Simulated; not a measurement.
# Te (Tellurium): lattice vibrations and screening

This session takes Te (Tellurium) and sets out to find the equilibrium cell, tighten the relaxation for response calculations and compute the phonons at Γ and, if it has a gap, its response to an electric field.

The COD entry's cell or inner coordinates are ideal or old and differ from later refinements, so a difference from it is no clean test against experiment.

Program: an electronic-structure code. Level of theory: DFT PBE+D3(BJ), scalar-relativistic, plane waves, PAW. These are calculated values, not measurements.

**1. The starting structure**

It takes space group P3_121 (No. 152, trigonal). The conventional cell has a = 4.454 Å, b = 4.454 Å, c = 5.924 Å, α = 90.00°, β = 90.00°, γ = 120.00°. Around Te (site symmetry 2) lie 2 Te at 2.86 Å.

Structure file:

```
CELL_PARAMETERS angstrom
4.45400 0.00000 0.00000
-2.22700 3.85728 0.00000
0.00000 0.00000 5.92400
ATOMIC_POSITIONS crystal
Te 0.26900 0.00000 0.33333
Te 0.00000 0.26900 0.66667
Te 0.73100 0.73100 0.00000
```

Source of the structure: the Crystallography Open Database.

(A quick probe on a coarse mesh, which set the mesh and smearing, is not shown.)

**3. Relaxing cell and atoms**

File input.yaml:

```yaml
crystal:
  lattice:
    - [4.454, 0.0, 0.0]
    - [-2.227, 3.8572771485, 0.0]
    - [0.0, 0.0, 5.924]
  atoms:
    - { symbol: Te, position: [0.269, 0.0, 0.3333333333] }
    - { symbol: Te, position: [0.0, 0.269, 0.6666666667] }
    - { symbol: Te, position: [0.731, 0.731, 0.0] }
basis:
  ecutwfc: 420
kpoints:
  mp_grid: { grid: [6, 6, 4] }
hamiltonian:
  xc: pbe
  dispersion: d3bj
scf:
  occupations: { method: gaussian, width: 0.01 }
output:
  forces: true
  stress: true
  eigenvalues: true
  write_density: true
  write_potential: true
  elf: true
  volumetric_format: npy
relax:
  adjacent_minimum: "off"
  f_tol: 0.005
  max_steps: 80
  cell: { stress_tol: 0.05 }
```

Launch:

```sh
$ dft run input.yaml --threads 1 --pin off --max-ram 2560MiB --backend cpu --events-out ev --progress --plain --runs-dir out
```

The session goes on with these runs: second relaxation; a stricter relaxation, with the smearing for a metal; phonons at the zone centre.

Q: Predict the outcome of this session. Wanted: relaxed cell; volume; optical modes at Γ.

**Answer**, as computed:

| quantity | value |
| --- | --- |
| relaxed cell | a = 4.321 Å, b = 4.321 Å, c = 5.960 Å, α = 90.00°, β = 90.00°, γ = 120.00° |
| space group (0.01 Å) | P3_121 (No. 152) |
| volume | 32.12 Å³/atom |
| optical modes at Γ | 78 to 120 cm⁻¹ |

What this shows: The relaxed volume is 5.3 % smaller than at the start. The shape changed too: the edges of the input's cell moved by -3.0, -3.0, +0.6 %. All optical modes at Γ are real, so no distortion that keeps the cell lowers the energy to second order; that says nothing of other wave vectors. Measured lines, each beside the nearest calculated frequency (matched by position alone): 90 measured, 91 calculated; 120 measured, 120 calculated; 140 measured, 120 calculated cm⁻¹; the first is 90 cm⁻¹ (300 K; “Influence of Deposition Method on the Structural and Optical Properties of Ge2Sb2Te5”, 2021, pmc:8269865). Two lines fall on one calculated mode, so one of these pairs is wrong. A miss of over 12 % may mean a second-order line, another phase or a wrong row. These runs have no spin-orbit coupling; with Te it would split and shift bands. In a metal such response values depend on mesh and smearing, which were not converged here.

Counted by bands, a gap of 0.03 eV stays open on the mesh in one run that reads as metallic: the smearing reaches across it. Real Te has a narrow gap, which semilocal functionals close or nearly close; near the undistorted cell a metallic reading is the functional's, not the solid's.

**Sources of the measured values.**

“Influence of Deposition Method on the Structural and Optical Properties of Ge2Sb2Te5”, 2021, pmc:8269865 reports, for a bulk crystal of Te at 300 K: Raman line 90 cm⁻¹.

Wall time of the runs: PBE+D3(BJ) single point (3 atoms), 2.8 s; PBE+D3(BJ) cell relaxation (3 runs, 3 atoms), 9 to 19 s each; PBE+D3(BJ) phonon run, 29 s. They ran on one thread of Intel Xeon 6975P-C (Granite Rapids). The times give a sense of scale, and aren't a controlled comparison. The hosts were shared, and the program was a development build.
